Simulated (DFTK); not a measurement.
# YN (P1) in DFTK: single point with PBEsol

Aim: the single point of YN with PBEsol.

All numbers are computed with DFTK 0.8.2; they aren't measurements. Logs are shortened: lines on timing, memory, paths and dates and some standing lists are left out, and cuts for length are marked.

## (1) The cell of the first run

The typed cell holds 2 atoms: a = 3.449 Å, b = 3.449 Å, c = 3.449 Å, α = 60.00°, β = 60.00°, γ = 60.00°.

## (2) Single point, PBEsol (atoms moved at random, drawn with an rms of 0.05 Å)

run.jl

```julia
using DFTK
using PseudoPotentialData
using Unitful, UnitfulAtomic
using LinearAlgebra, Printf
include("save.jl")
disable_threading()

# lattice vectors are the columns
lattice = austrip(1u"Å") * [           0.0         2.4385         2.4385;
                   2.4385            0.0         2.4385;
                   2.4385         2.4385            0.0]
symbols   = [:Y, :N]
positions = [[0.011927, -0.017781, 0.017732],
             [0.490274, 0.505099, 0.508267]]
pseudopotentials = PseudoFamily("dojo.nc.sr.pbesol.v0_4_1.standard.upf")
elements = Dict(s => ElementPsp(s, pseudopotentials) for s in unique(symbols))
atoms    = [elements[s] for s in symbols]

build_model(lattice, positions; symmetries=true) =
    model_DFT(lattice, atoms, positions;
              functionals=PBEsol(),
              temperature=austrip(0.05u"eV"),
              smearing=Smearing.FermiDirac(),
              symmetries)
Ecut  = 42.0  # hartree
kgrid = [9, 9, 9]
tol   = 1e-6
to_GPa = ustrip(uconvert(u"GPa", 1u"hartree/bohr^3"))

model = build_model(lattice, positions)
basis = PlaneWaveBasis(model; Ecut, kgrid)
display(basis)
scfres = self_consistent_field(basis;
                               tol,
                               nbandsalg=AdaptiveBands(model; n_bands_converge=13))
display(scfres.energies)
@printf "Fermi level: %.6f eV\n" ustrip(auconvert(u"eV", something(scfres.εF, NaN)))
forces = compute_forces_cart(scfres)
println("Forces (eV/Å)")
for (s, f) in zip(symbols, forces)
    @printf "%-3s %12.6f %12.6f %12.6f\n" s ustrip.(auconvert.(u"eV/Å", f))...
end
stress = compute_stresses_cart(scfres)
println("Stress (GPa)")
display(round.(stress * to_GPa; digits=4))
println("Levels at the first k-point (eV): ", round.(ustrip.(auconvert.(u"eV", scfres.eigenvalues[1][1:scfres.n_bands_converge])); digits=4))
save_scf!(scfres; forces, stress)
```

Potentials or basis: dojo.nc.sr.pbesol.v0_4_1.standard.upf (PBEsol).

Run with:

```console
julia --threads=1 run.jl  # save.jl only writes the numbers to a file and isn't shown; printed stress counts tension as positive; times include loading and compiling
```

Output:

```text
PlaneWaveBasis discretization:

    Ecut                 : 42.0 Ha
    fft_size             : (45, 45, 45), 91125 total points
    kgrid                : MonkhorstPack([9, 9, 9])
    num.   red. kpoints  : 729
    num. irred. kpoints  : 729

    Discretized Model(gga_x_pbe_sol+gga_c_pbe_sol, 3D):
        lattice (in Bohr)    : [0         , 4.6081    , 4.6081    ]
                               [4.6081    , 0         , 4.6081    ]
                               [4.6081    , 4.6081    , 0         ]
        unit cell volume     : 195.7 Bohr³

        atoms                : NY
        pseudopot. family    : PseudoFamily("dojo.nc.sr.pbesol.v0_4_1.standard.upf")

        num. electrons       : 16
        spin polarization    : none
        temperature          : 0.0018375 Ha
        smearing             : DFTK.Smearing.FermiDirac()

        terms                : Kinetic()
                               AtomicLocal()
                               AtomicNonlocal()
                               Ewald(nothing)
                               PspCorrection()
                               Hartree()
                               Xc(gga_x_pbe_sol, gga_c_pbe_sol)
                               Entropy()
n     Energy            log10(ΔE)   log10(Δρ)   Diag   Δtime
---   ---------------   ---------   ---------   ----   ------
  1   -51.07419546540                   -0.54    3.9     146s
  2   -51.25321118624       -0.75       -1.62    2.3     109s
  3   -51.25378953914       -3.24       -1.90    2.1     104s
  4   -51.25386017960       -4.15       -2.44    1.6    93.1s
  5   -51.25386355386       -5.47       -2.76    2.0    92.7s
  6   -51.25386417925       -6.20       -3.51    1.7    89.2s
  7   -51.25386427378       -7.02       -4.07    2.4     114s
  8   -51.25386427946       -8.25       -4.57    1.9    93.1s
  9   -51.25386428038       -9.04       -5.27    2.2     108s
 10   -51.25386428041      -10.46       -5.70    2.3     106s
 11   -51.25386428042      -11.39       -6.26    2.1     103s
Energy breakdown (in Ha):
    Kinetic             18.5282584
    AtomicLocal         -27.4807408
    AtomicNonlocal      3.3102517
    Ewald               -42.8048300
    PspCorrection       1.9468793
    Hartree             6.2363194
    Xc                  -10.9899959
    Entropy             -0.0000064

    total               -51.253864280419
Fermi level: 8.925144 eV
Forces (eV/Å)
Y       0.046827    -0.140835     0.004019
N      -0.046837     0.140858    -0.004019
Stress (GPa)
3×3 StaticArraysCore.SMatrix{3, 3, Float64, 9} with indices SOneTo(3)×SOneTo(3):
  2.1463  -0.0741   0.0035
 -0.0741   1.1319  -0.0069
  0.0035  -0.0069   2.3898
Levels at the first k-point (eV): [-31.8113, -11.4854, -11.4829, -11.4826, -4.0204, 8.7694, 8.774, 8.7871, 11.9431, 12.0101, 12.0139, 12.9736, 13.9894]
```

Wall time 35 min (1 thread of AMD EPYC 7R43 (Zen 3), shared host); peak memory 6 GiB.

What came out:

- Free energy: -1394.6887 eV
- Pressure: -1.9 GPa
- Largest force: 0.148 eV/Å
- Band gap on the k mesh: 0.26 eV, indirect (least direct gap 0.63 eV)

Forces in eV/Å, atoms in the order of the input:
```
Y    0.047 -0.141  0.004
N   -0.047  0.141 -0.004
```

Stress tensor (GPa, compression positive):
```
-2.15  0.07  0.00
 0.07 -1.13  0.01
 0.00  0.01 -2.39
```

Levels at points of the mesh, in eV from the valence-band top:
```
           k point  band 6  band 7  band 8  band 9  band 10  band 11
(0.00, 0.00, 0.00)   -0.02   -0.01    0.00    3.16     3.22     3.23
```

Caveat: an odd mesh through Γ misses points on the zone boundary, where band edges often lie.
